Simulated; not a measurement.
SiBr4: competing structures

Computed with DFT PBE, scalar-relativistic, plane waves, PAW. All cells share a 420 eV cutoff and Γ-centred k meshes spaced at most about 0.3 Å⁻¹ (2π included). No spin polarisation.

Energies over the elements count from the elements' standard structures at the same level, with no fitted energy shifts. The references include crystalline Br.

These are static total energies at zero pressure. Larger cells and other orderings weren't all tried, so the list isn't exhaustive. No dispersion correction is applied, so the spacing and binding between layers, chains or molecules are poorly described (Pa-3, I-43m, P4_2/nmc, P2/c, P-43m and others), and this can change margins and order among such cells. Kohn–Sham gaps at this level usually fall short of measured ones. The reference form of Br is held partly by dispersion forces, which this level lacks.

Invented guesses and database cells were relaxed alike, and ends that match in structure were merged. ΔE counts from the first row. Coordination counts Br atoms around Si (those within 1.25 times the shortest such distance or 1.15 times the sum of covalent radii). The ends were matched against large subsets of the Crystallography Open Database and the Materials Project, so a missing match doesn't prove that a structure is unreported.

```csv
#,reached from,type and space group,atoms,Å³/atom,coordination,ΔE (meV/atom),gap on mesh (eV),in databases,checks
1,a measured cell (COD),Pa-3 (No. 205),40,46.7,Si 4,0,4.13,COD,-
2,H4C type (I-43m),I-43m (No. 217),5,55.0,Si 4,3,4.26,no match,-
3,random cell,P4_2/nmc (No. 137),10,49.4,Si 4,3,4.02,no match,-
4,ZrCl4 type (P2/c),P2/c (No. 13),10,55.5,Si 4,4,4.02,no match,-
5,SnI4 type (P-43m),P-43m (No. 215),5,55.8,Si 4,6,4.07,no match,no imaginary mode at Γ (other wave vectors untested)
6,AuCl4 type (I4_1/amd),I4_1/amd (No. 141),10,59.0,Si 4,7,3.98,no match,-
7,random cell,Fm-3m (No. 225),10,66.8,Si 4,9,3.73,no match,-
8,SO4 type (F-43m),F-43m (No. 216),5,71.7,Si 4,10,3.68,no match,-
```

The first two are tied within the noise. The first: Space group Pa-3 (No. 205), cubic, a = 12.315 Å. Around Si lie 4 Br at 2.21 Å; around Br on a site of symmetry 3 lies 1 Si at 2.21 Å; Br on a site of symmetry 1 is surrounded by 1 Si at 2.21 Å. Its energy over the elements is −0.835 eV/atom. It is a structure that the Crystallography Open Database (COD) lists.

```cif
data_structure
_symmetry_space_group_name_H-M 'P 1'
_symmetry_Int_Tables_number 1
_cell_length_a 12.3154
_cell_length_b 12.3154
_cell_length_c 12.3154
_cell_angle_alpha 90.000
_cell_angle_beta 90.000
_cell_angle_gamma 90.000
_cell_volume 1867.88
loop_
_atom_site_label
_atom_site_type_symbol
_atom_site_fract_x
_atom_site_fract_y
_atom_site_fract_z
_atom_site_occupancy
Si1 Si 0.13583 0.13583 0.13583 1
Si2 Si 0.36417 0.86417 0.63583 1
Si3 Si 0.63583 0.36417 0.86417 1
Si4 Si 0.86417 0.63583 0.36417 1
Si5 Si 0.86417 0.86417 0.86417 1
Si6 Si 0.63583 0.13583 0.36417 1
Si7 Si 0.36417 0.63583 0.13583 1
Si8 Si 0.13583 0.36417 0.63583 1
Br1 Br 0.23949 0.23949 0.23949 1
Br2 Br 0.26051 0.76051 0.73949 1
Br3 Br 0.73949 0.26051 0.76051 1
Br4 Br 0.76051 0.73949 0.26051 1
Br5 Br 0.76051 0.76051 0.76051 1
Br6 Br 0.73949 0.23949 0.26051 1
Br7 Br 0.26051 0.73949 0.23949 1
Br8 Br 0.23949 0.26051 0.73949 1
Br9 Br 0.03912 0.02493 0.23909 1
Br10 Br 0.46088 0.97507 0.73909 1
Br11 Br 0.53912 0.47507 0.76091 1
Br12 Br 0.96088 0.52493 0.26091 1
Br13 Br 0.23909 0.03912 0.02493 1
Br14 Br 0.73909 0.46088 0.97507 1
Br15 Br 0.76091 0.53912 0.47507 1
Br16 Br 0.26091 0.96088 0.52493 1
Br17 Br 0.02493 0.23909 0.03912 1
Br18 Br 0.97507 0.73909 0.46088 1
Br19 Br 0.47507 0.76091 0.53912 1
Br20 Br 0.52493 0.26091 0.96088 1
Br21 Br 0.96088 0.97507 0.76091 1
Br22 Br 0.53912 0.02493 0.26091 1
Br23 Br 0.46088 0.52493 0.23909 1
Br24 Br 0.03912 0.47507 0.73909 1
Br25 Br 0.76091 0.96088 0.97507 1
Br26 Br 0.26091 0.53912 0.02493 1
Br27 Br 0.23909 0.46088 0.52493 1
Br28 Br 0.73909 0.03912 0.47507 1
Br29 Br 0.97507 0.76091 0.96088 1
Br30 Br 0.02493 0.26091 0.53912 1
Br31 Br 0.52493 0.23909 0.46088 1
Br32 Br 0.47507 0.73909 0.03912 1
```

The second: Space group I-43m (No. 217), cubic, a = 8.193 Å. Si has 4 Br at 2.21 Å; Br is surrounded by 1 Si at 2.21 Å. Counting Br atoms around Si, the first and the second both have Si 4. Shaken at random and relaxed again, row 5 came back. Cells without such a test can be saddle points.
